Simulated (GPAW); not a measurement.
# MoP: relaxation of cell and atoms with RPBE

MoP:

```xyz
2
Lattice="3.2230 0.0000 0.0000 -1.6115 2.7912 0.0000 0.0000 0.0000 3.1910" Properties=species:S:1:pos:R:3 pbc="T T T"
Mo    0.0000    0.0000    0.0000
P     0.0000    1.8608    1.5955
```

```yaml
Program: GPAW 26.7.0
Task: relaxation of cell and atoms
Functional: RPBE
Potentials_or_basis: the program's PAW data sets (release 1.2.1) made for this functional
Cutoff: 600 eV
Basis: pw
k_mesh: 10 × 10 × 8
Occupations: fermi-dirac, width 0.05 eV
Spin: no spin polarisation
Maxiter: 150
Optimizer: FIRE
Fmax: 0.02 eV/Å
Max_steps: 60
Convergence: density=1e-05 forces=0.0001
```

```json
{"Relaxed volume": "14.76 Å³/atom", "Relaxed cell": "a = 3.259 Å, b = 3.259 Å, c = 3.209 Å, α = 90.00°, β = 90.00°, γ = 120.00°", "Space group after relaxing (to 0.05 Å)": "P-6m2 (No. 187)", "Energy gained by relaxing": "7.8 meV/atom", "Ionic steps": "19", "Pressure after relaxing": "0.1 GPa", "Band gap on the k mesh": "none (metal or under the smearing width)"}
```

Stress tensor (GPa, compression positive):
```
0.16 0.00 0.00
0.00 0.16 0.00
0.00 0.00 0.03
```

The path:
| step | energy change (eV) | largest force (eV/Å) | pressure (GPa) | volume (Å³) |
| --- | --- | --- | --- | --- |
| 1 | 0.0000 | 0.0000 | 6.17 | 28.71 |
| 2 | -0.0078 | 0.0000 | 4.22 | 28.95 |
| 3 | -0.0146 | 0.0000 | 1.08 | 29.35 |
| 4 | -0.0134 | 0.0000 | -2.10 | 29.81 |
| 5 | -0.0137 | 0.0000 | -1.94 | 29.79 |
| 6 | -0.0142 | 0.0000 | -1.64 | 29.74 |
| 7 | -0.0148 | 0.0000 | -1.21 | 29.68 |
| 8 | -0.0153 | 0.0000 | -0.69 | 29.61 |
| 9 | -0.0156 | 0.0000 | -0.11 | 29.54 |
| 10 | -0.0155 | 0.0000 | 0.47 | 29.46 |
| 11 | -0.0155 | 0.0000 | 0.46 | 29.46 |
| 12 | -0.0155 | 0.0000 | 0.44 | 29.47 |
| 13 | -0.0155 | 0.0000 | 0.42 | 29.47 |
| 14 | -0.0155 | 0.0000 | 0.38 | 29.47 |
| 15 | -0.0156 | 0.0000 | 0.34 | 29.48 |
| 16 | -0.0156 | 0.0000 | 0.30 | 29.49 |
| 17 | -0.0156 | 0.0000 | 0.25 | 29.49 |
| 18 | -0.0156 | 0.0000 | 0.19 | 29.50 |
| 19 | -0.0156 | 0.0000 | 0.11 | 29.51 |

Final structure:
```
Mo P
1.0
     3.25857    0.00000    0.00000
    -1.62928    2.82200    0.00000
     0.00000    0.00000    3.20929
Mo P
1 1
Cartesian
  0.0000 0.0000 0.0000
  0.0000 1.8813 1.6046
```

Levels at points of the mesh, in eV from the Fermi level:
```csv
k point,band 8,band 9,band 10,band 11,band 12,band 13
"(0.00, 0.00, 0.00)",-3.19,-0.66,0.28,0.28,4.02,4.02
"(0.00, 0.00, 0.50)",-2.64,-1.57,-1.57,1.33,2.89,2.89
"(0.50, 0.50, 0.00)",-3.52,-1.29,-0.37,1.63,2.21,4.58
"(0.50, 0.50, 0.50)",-4.28,-0.98,1.34,1.77,3.42,4.93
```

It took 4.6 min on 1 thread of Arm Neoverse V1, with other jobs on the host, peak memory 0.31 GiB.

Caveat: the real-space grid changes only in steps as the cell moves. Zero-point motion and thermal expansion aren't in these numbers.
